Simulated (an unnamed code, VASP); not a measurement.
## Si54C53F (F_C): VASP beside the unnamed code

Wanted: the spread between two codes on one cell, functional and k mesh. The cell is taken from a series of runs on this material, whose earlier steps may have relaxed, scaled, displaced or heated it; both programs get it as it stands.

Method: plane waves, with VASP 6.6.1 beside it; r2SCAN, in the unnamed code.

## Step 1: Starting point

The cell holds 108 atoms: 54 Si, 53 C and 1 F. Its edges and angles: a = 9.236 Å, b = 9.236 Å, c = 15.108 Å, α = 90.0°, β = 90.0°, γ = 120.0°. It derives from SiC (SiC (P6_3mc)). Nearest the centre at fractional (0.556, 0.444, 0.542): F108 at 0.47 Å, Si53 at 2.10 Å, Si47 at 2.15 Å, Si27 at 2.16 Å, Si29 at 2.18 Å, C75 at 3.05 Å, C103 at 3.05 Å, C100 at 3.06 Å. The cell carries charge +2.

## Step 2: unnamed code: single point, r2SCAN

The unnamed code runs on its PAW soft_1 files.

With cell and atoms fixed, the geometry can't cause a difference; cores, projectors, grids and the points listed under the comparison can.

The input, input.yaml:

```yaml
crystal:
  checkpoint: "../qp2_M1.relax.run"
  host: checkpoint
total_charge: 2
basis:
  ecutwfc: 500
  xc_grid: 2
hamiltonian:
  xc: r2scan
  pseudopotentials: { kind: paw, paw: { folder: soft_1 } }
kpoints:
  mp_grid: { grid: [2, 2, 2], shift: [0.5, 0.5, 0.5] }
magnetization:
  spin_polarized: true
  initial_magnetization: 1
  spin_locking: { lock_magnetization: hard }
scf:
  occupations: { method: fermi_dirac, width: 0.01 }
  max_iter: 100
output:
  forces: true
  eigenvalues: true
  charged_corrections:
    epsilon: [7.09, 7.09, 7.35]
    static_epsilon: [10.43, 10.43, 10.95]
    defect_position: [0.555556, 0.444444, 0.541528]
  eigenstates: { localisation: true }
  populations: true
  efg: {}
checkpoint:
  read: "../qp2_M1.relax.run"
  write: "../qp2_M1.point.run"
  compress: false
  write_wavefunctions: false
  write_every: 100000
```

The run is started by

```sh
$ dft run input.yaml --threads 4 --pin off --max-ram 15073MiB --backend cpu --events-out ev --progress --plain --runs-dir out
```

Numbers of over 12 decimals in the logs are rounded to 6 here.

Log:

```text
Warning: This run holds its total moment fixed (magnetization.spin_locking.lock_magnetization: hard) and mixes its density by anderson or broyden (scf.mixing.algorithm, typed or taken by auto). Slabs with a fixed moment have converged under broyden above another state at the same moment, at the default mixing steps and at smaller ones, and under scf.lower_state_search: standard, light or off a state that such a mixer [...]
crystal.checkpoint: the structure is that of <dir>, a `relax` run, at its step 11: its result, under r2scan at a charge of 2 e; 108 atoms read, 0 with a starting moment; crystal.structure_sha256 for this input is
Engine: dft, aarch64-unknown-linux-gnu
Pseudopotentials: kind: paw
Pseudopotential: Si, paw, valence charge 4, recommended cutoff 500 eV (meta_gga), soft_1/Si.paw
Pseudopotential: C, paw, valence charge 4, recommended cutoff 500 eV (meta_gga), soft_1/C.paw
Pseudopotential: F, paw, valence charge 7, recommended cutoff 500 eV (meta_gga), soft_1/F.paw
Functional definition: r2SCAN
  parameter k0 = 0.174
  parameter k1 = 0.065
  parameter a1 = 4.9479
  exchange = r2scan_x(k0 = k0, k1 = k1, a1 = a1)
  correlation = r2scan_c
Crystal: 108 atoms, lattice volume = 1116.095 Å³
Basis set: ecut = 500 eV, 28399 PW (Γ), exchange–correlation on 144×144×240 points (8 copies of the dense FFT grid, shifted against one another)
Bands: 325, of which v1, the nominal top of the filled ones, is band 217 counted from 1 (216 counted from 0)
Symmetry: 1 space group operations
Space group: P1 (ITA 1), of the structure as read, at distance tolerance 1.0e-4 Å
Magnetic group: BNS 1.1 (UNI 1), of the structure as read, at distance tolerance 1.0e-4 Å
k-points: 4 of 8 (time reversal used)
Non-local potential: Si, projectors of the file, l = 0: 2, l = 1: 2, l = 2: 1
Non-local potential: C, projectors of the file, l = 0: 2, l = 1: 2, l = 2: 1
Non-local potential: F, projectors of the file, l = 0: 2, l = 1: 2, l = 2: 1
PAW form: soft (Blöchl's): semilocal exchange-correlation on the pseudo side does not see the compensation charge
PAW frozen core: Si, regenerated for the run's functional (the file was generated under x = pbe(κ = 0.804, μ = 0.219515), c = pbe(β = 0.066725))
PAW frozen core: C, regenerated for the run's functional (the file was generated under x = pbe(κ = 0.804, μ = 0.219515), c = pbe(β = 0.066725))
PAW frozen core: F, regenerated for the run's functional (the file was generated under x = pbe(κ = 0.804, μ = 0.219515), c = pbe(β = 0.066725))
PAW one-centre angular grid: Si, 302 points (default); XC on 160 Gauss nodes
PAW one-centre angular grid: C, 302 points (default); XC on 219 of its mesh's 2255 points in the sphere
PAW one-centre angular grid: F, 302 points (default); XC on 160 Gauss nodes
Initial density: read from a saved state, or passed on in memory by an earlier SCF of this step, an earlier step, the calling program or the single point that the run made first
Stability of the state it starts from, as read at its close in the collinear treatment: not read, because the mixer in use, unlike msr1, does not test its closes by its own steps (another_mixer); its run was given moments
Starting moments: Σ|m| = 1 μB on 108 of 108 sites; this step starts from the density that it was given
Initial wavefunctions: pseudopotential atomic-orbital guess — the wavefunctions supplied were not used: k-point sampling differs
Functional: x = r2scan, c = r2scan; τ floored in thin density (d = 2e-4 eV/Å³)
iter 1 solved again at ethr=1.71e-5 eV; its pass at ethr=3.10e-3 eV (dr2=7.42e-2 eV) is discarded
SCF iter   1: F=—  HF=-48707.345025 eV  |F-HF|=—  |Δ(HF+E_count)|=         —  Δρ=1.53e-3 (↑1.53e-3 ↓1.50e-3)  dr2=7.09e-2  dr2_τ=1.13e-3  dr2_m=5.76e-4  M=1.000 μB ∫|m|=1.137 μB  β_m=1.20  ethr=1.71e-5  ⟨swp⟩=8.9  Hψ=20022  notcnv=0  defer=1
preconditioner: auto → Resta (q_TF=auto, 2.330 Å⁻¹)  ε∞=4.3  [insulator: Δε(μ)=1.226 eV  Ē_g=12.741 eV  σ=0.010 eV  W_gap=1.00  n_scr=244 (ndim 8)  ℏωp=23.1 eV  f_vac=0.000  D(μ)=0.00/eV (n_scr^D=0)  ε∞_Penn≈4.3]
spin=Collinear: Resta preconditioning applied to the charge; magnetization (m = ρ↑ − ρ↓) channel mixes plain (no charge-response kernel on spin).
SCF iter   2: F=—  HF=-48707.349532 eV  |F-HF|=—  |Δ(HF+E_count)|=   4.51e-3  Δρ=1.09e-3 (↑1.09e-3 ↓1.08e-3)  dr2=3.44e-2  dr2_τ=1.19e-4  dr2_m=4.78e-5  M=1.000 μB ∫|m|=1.134 μB  β_m=1.20  ethr=1.64e-5  ⟨swp⟩=2.9  Hψ=4391  notcnv=0  κ⁻¹=1.0e0(r=1)
[...]
k-point 3 ↓: bands = [... 213 lower, 9.0657, 9.1469, 9.4222, 10.9682, 12.1285, 12.1948, 12.4202, 12.6752, ... 104 higher]
--- Löwdin populations: 108 sites ---
  site symbol       q [e]    m [muB]
     0     Si      2.9182     0.0001
     1     Si      2.9173     0.0043
     2     Si      2.9223     0.0041
     3     Si      2.9310     0.0001
     4     Si      2.9397     0.0108
     5     Si      2.9314    -0.0000
     6      C      4.9770     0.0001
     7      C      4.9776     0.0003
     8      C      4.9660     0.0006
     9      C      4.9632     0.0021
    10      C      4.9484     0.0037
    11      C      4.9655     0.0001
    12     Si      2.9171     0.0001
    13     Si      2.9175     0.0050
    14     Si      2.9258     0.0047
    15     Si      2.9313     0.0013
    16     Si      2.9502     0.0213
    17     Si      2.9311    -0.0000
    18      C      4.9764     0.0000
    19      C      4.9772    -0.0006
    20      C      4.9607     0.0001
    21      C      4.9632     0.0023
    22      C      4.9457    -0.0022
    23      C      4.9662     0.0015
[...]
100     Si      2.7812     0.0512
   101     Si      2.9317     0.0001
   102      C      4.9792     0.0007
   103      C      4.9745    -0.0017
   104      C      4.9651     0.0004
   105      C      4.9617     0.0010
   106      C      4.9725     0.0091
   107      C      4.9655     0.0001
  spilling = 0.010121 (of n_electrons = 433.000000)
```

It took 9.8 min on 4 threads of Arm Neoverse V1, shared host; peak memory 9.2 GiB.

## Step 3: VASP: single point, r2SCAN

The same cell, functional, mesh and smearing now go to VASP, with its own data sets.

Lines of VASP's logs that name or quote its potential files are left out.

The input, INCAR:

```
SYSTEM = Si54C53F
PREC = Accurate
ENCUT = 580
EDIFF = 1E-06
NELM = 200
ISMEAR = -1
SIGMA = 0.01
LREAL = Auto
ALGO = Normal
METAGGA = R2SCAN
LASPH = .TRUE.
NELECT = 433
NBANDS = 292
ISPIN = 2
MAGMOM = 0 0 0 0 0 -0 0 0 0 0 0.01 -0 -0 -0 0 0 0 0 0 0 0 0 0 0 0 0.01 0.01 0 0.05 0 -0 0 0 0 0 0 0 0 0 0 0 -0 0 0 0 0 0.06 0 0 0 0 0 0.01 0 0 0 -0 0 0.01 0 -0 -0 -0 0 0 0 0 0 -0 0 -0 0 0 0 0 0 0.01 -0 0 0 -0 0 -0 0 0 -0 0 0.01 0 0 0 -0 -0 0 0 0 0 -0 0 0 -0 0 -0 0 0 0.01 0 0.04
LORBIT = 11
LWAVE = .FALSE.
LCHARG = .FALSE.
ISIF = 2
ISYM = 0
NUPDOWN = 1
GGA_COMPAT = .FALSE.
LMIXTAU = .TRUE.
```

The input, POSCAR:

```
Si54C53F
1.0
    9.2359949282      0.0000000000      0.0000000000
   -4.6179974641      7.9986062370      0.0000000000
    0.0000000000      0.0000000000     15.1078644027
Si C F
54 53 1
Direct
    0.1111770408      0.2218783532      0.8337373915
    0.2196091080      0.1071159989      0.3304978150
    0.2212472589      0.1114554091      0.6673249759
[... 1 atom line left out ...]
    0.9988586579      0.0002009020      0.4988205991
[... 2 atom lines left out ...]
    0.2201248152      0.4452010706      0.3307072588
    0.2213297803      0.4436209902      0.6675981679
[... 1 atom line left out ...]
    0.9985121399      0.3325824299      0.4986665490
[... 5 atom lines left out ...]
    0.9998817467      0.6668180285      0.4983768593
[... 1 atom line left out ...]
    0.4450877533      0.2224773581      0.8350134497
    0.5529698432      0.1073504188      0.3304775515
    0.5566161248      0.1114434608      0.6670842248
[... 1 atom line left out ...]
    0.3313846488      0.9970019628      0.4981763481
[... 1 atom line left out ...]
    0.4442294100      0.5566424828      0.8359353730
    0.5543869255      0.4429460309      0.3327407836
    0.5581885349      0.4494574885      0.6842121392
[... 1 atom line left out ...]
    0.2992990668      0.3137351792      0.4919538480
[... 2 atom lines left out ...]
    0.5533668656      0.7769690789      0.3318314244
    0.5567787189      0.7808742609      0.6678716671
[... 1 atom line left out ...]
    0.3326386309      0.6668996387      0.4983771575
[... 5 atom lines left out ...]
    0.6665986343      0.0002516749      0.4987046051
[... 1 atom line left out ...]
    0.7801661814      0.5567156925      0.8358353379
    0.8901821896      0.4450725096      0.3306879139
    0.8889962933      0.4438295614      0.6673299607
[... 1 atom line left out ...]
    0.6782142843      0.3143781092      0.4922790683
[... 2 atom lines left out ...]
    0.8889869342      0.7770140063      0.3318321200
    0.8909488297      0.7810591180      0.6678398751
[... 1 atom line left out ...]
    0.6791158467      0.6931522626      0.4972124436
[... 3 atom lines left out ...]
    0.1113906931      0.2222732709      0.7081808624
[... 1 atom line left out ...]
    0.2208365913      0.1077069243      0.5420594514
[... 5 atom lines left out ...]
    0.2235256433      0.4449021662      0.5420016446
[... 2 atom lines left out ...]
    0.9986842585      0.6660248562      0.3739856427
[... 5 atom lines left out ...]
    0.3319155810      0.9991864962      0.3737690502
    0.4456179468      0.2242746282      0.7066639617
[... 1 atom line left out ...]
    0.5522600066      0.1068834099      0.5419407314
[... 2 atom lines left out ...]
    0.3301360693      0.3311374258      0.3725539497
    0.4441172448      0.5577625048      0.7092800037
[... 3 atom lines left out ...]
    0.3320328278      0.6659995947      0.3740116173
[... 2 atom lines left out ...]
    0.5546016094      0.7789861939      0.5423082952
[... 3 atom lines left out ...]
    0.7779204385      0.2224341001      0.7080332515
[... 4 atom lines left out ...]
    0.6659405213      0.3311837140      0.3722204504
    0.7810560341      0.5580391959      0.7090301445
[... 1 atom line left out ...]
    0.8876805283      0.4452128963      0.5418232344
[... 2 atom lines left out ...]
    0.6647606387      0.6646698374      0.3763506762
    0.7784621403      0.8896659158      0.7083881375
[... 1 atom line left out ...]
    0.8905822413      0.7791495035      0.5422988640
[... 1 atom line left out ...]
    0.5779828365      0.4961084267      0.5562017597
```

The input, KPOINTS:

```
Points of the shifted mesh
8
Reciprocal
 0.2500000000  0.2500000000  0.2500000000 1
 0.2500000000  0.2500000000  0.7500000000 1
 0.2500000000  0.7500000000  0.2500000000 1
 0.2500000000  0.7500000000  0.7500000000 1
 0.7500000000  0.2500000000  0.2500000000 1
 0.7500000000  0.2500000000  0.7500000000 1
 0.7500000000  0.7500000000  0.2500000000 1
 0.7500000000  0.7500000000  0.7500000000 1
```

PAW data sets: Si, C and F (PBE family, release 64).

The run is started by

```sh
$ export OMP_NUM_THREADS=3
$ mpirun -np 1 vasp_std
```

Log:

```text
[banner, memory and clock lines left out]
running    1 mpi-ranks, on    1 nodes
[...]
Offloading initialized ...    1 GPUs detected
[...]
|                                                                             |
|               ----> ADVICE to this user running VASP <----                  |
|                                                                             |
|     You enforced a specific xc type in the INCAR file but a different       |
|     [... a line on the potential file left out ...]
|     I HOPE YOU KNOW WHAT YOU ARE DOING!                                     |
|                                                                             |

 LDA part: xc-table for (None), standard interpolation
 POSCAR, INCAR and KPOINTS ok, starting setup
[...]
entering main loop
       N       E                     dE             d eps       ncg     rms          rms(c)
DAV:   1     0.123033689824E+04    0.12303E+04   -0.21855E+05  9344   0.151E+03
DAV:   2    -0.104817491608E+04   -0.22785E+04   -0.21490E+04 11368   0.258E+02
DAV:   3    -0.121377026885E+04   -0.16560E+03   -0.16372E+03 11416   0.646E+01
DAV:   4    -0.121754558031E+04   -0.37753E+01   -0.37574E+01 11264   0.106E+01
DAV:   5    -0.121765367323E+04   -0.10809E+00   -0.10789E+00 11320   0.169E+00BRMIX: very serious problems
 the old and the new charge density differ
 old charge density:   435.00000 new  433.00000
    0.675E+01
DAV:   6    -0.105217668955E+04    0.16548E+03   -0.24656E+02 10768   0.221E+01    0.374E+01
DAV:   7    -0.105391626132E+04   -0.17396E+01   -0.39552E+01 11680   0.943E+00    0.165E+01
DAV:   8    -0.105439389280E+04   -0.47763E+00   -0.21345E+00 10872   0.293E+00    0.366E+00
DAV:   9    -0.105442246453E+04   -0.28572E-01   -0.27141E-01 10808   0.981E-01    0.121E+00
[...]
DAV:  16    -0.105442754562E+04    0.22486E-05   -0.94984E-06 10800   0.799E-03    0.105E-02
DAV:  17    -0.105442754720E+04   -0.15847E-05   -0.12135E-05 10176   0.722E-03    0.414E-03
DAV:  18    -0.105442754762E+04   -0.41490E-06   -0.12349E-06  6200   0.215E-03
   1 F= -.10544275E+04 E0= -.10544275E+04  d E =-.115341E-13  mag=     0.9980
```

OUTCAR, selected parts (step 3):

```text
  FREE ENERGIE OF THE ION-ELECTRON SYSTEM (eV)
  ---------------------------------------------------
  free  energy   TOTEN  =     -1054.4275476156 eV

  energy  without entropy=    -1054.4275476156  energy(sigma->0) =    -1054.42754762

 magnetization (x)
# of ion       s       p       d       tot
------------------------------------------
    1        0.000  -0.000   0.000   0.000
    2        0.001   0.002   0.000   0.002
    3        0.000   0.001   0.000   0.002
    4        0.000   0.000   0.000   0.000
    5        0.002   0.002   0.000   0.004
    6       -0.000  -0.000   0.000  -0.000
    7        0.000  -0.000   0.000   0.000
    8        0.001   0.002   0.000   0.002
    9        0.001   0.002   0.000   0.002
   10        0.000   0.000   0.000   0.001
   11        0.004   0.004   0.000   0.008
   12       -0.000  -0.000   0.000  -0.000
   13       -0.000  -0.000   0.000  -0.000
[...]
--------------------------------------------------
tot          0.102   0.327   0.000   0.429
```

The gap is read on the k-mesh alone, so it is an upper bound where the band edges lie off the mesh.

## Step 4: Differences

Known differences besides the potentials themselves: VASP starts from the moments at which the unnamed code ended; VASP keeps PBE cores, the unnamed code makes them for the functional; the cutoff is 500 eV in the unnamed code and 580 eV in VASP (PREC = Accurate, projectors in real space); site moments are counted in spheres of each program's own size. Total energies have different zeros and are not compared.

Both answers:

| quantity | unnamed code | VASP | difference |
| --- | --- | --- | --- |
| total moment, fixed by the input (μB) | 1.00 | 1.00 | 0.00 |
| moment on Si47 (μB) | 0.06 | 0.13 | -0.07 |
| moment on Si29 (μB) | 0.05 | 0.11 | -0.06 |

Forces on 8 of the 108 atoms, those with the largest forces and the largest differences (eV/Å; atoms numbered as in POSCAR):

| atom | unnamed code x, y, z | VASP x, y, z |
| --- | --- | --- |
| Si27 | 0.019, -0.008, 0.004 | 0.023, -0.014, 0.040 |
| Si41 | 0.080, -0.065, 0.039 | 0.074, -0.064, 0.040 |
| Si53 | 0.075, 0.020, 0.013 | 0.073, 0.081, -0.024 |
| C56 | 0.081, -0.053, -0.062 | 0.079, -0.054, -0.062 |
| C77 | 0.002, 0.135, -0.023 | -0.001, 0.131, -0.018 |
| C88 | -0.067, 0.077, -0.040 | -0.068, 0.068, -0.036 |
| C100 | -0.068, -0.089, -0.028 | -0.068, -0.082, -0.024 |
| F108 | 0.044, -0.068, 0.092 | 0.042, -0.105, 0.104 |

The forces differ by 5.5 meV/Å r.m.s., which is 13.4 % of the r.m.s. force of 0.041 eV/Å (both taken over all components). The cell carries a charge of +2 e against a uniform background, so its pressure also hangs on how the neutralising background is counted, and in a defect's cell a gap may be the spacing between its levels.

## Step 5: What came out

* r.m.s. force difference (single point, r2SCAN): 5.5 meV/Å

**Reading.** The r.m.s. force difference is 5.5 meV/Å (single point, r2SCAN), within the 12 meV/Å picked in this series as the mark of a large difference. Such differences can come from data sets, numerical settings and the points named under the comparisons, not from the functional's error against experiment.

[Lines on the potential files, build, host, timing and source positions are cut from VASP's logs without a mark.]

[Logs are printed without paths, hosts, clocks, repeated set-up lines and the standing remarks that a program may print on its own settings, such as how far it seeks lower states.]

[Hosts, paths, dates, database ids (printed as entryN), source tags and the programs' standing remarks are cut or masked in the printed files.]

[VASP runs that did not converge can be left out without a line of their own.]
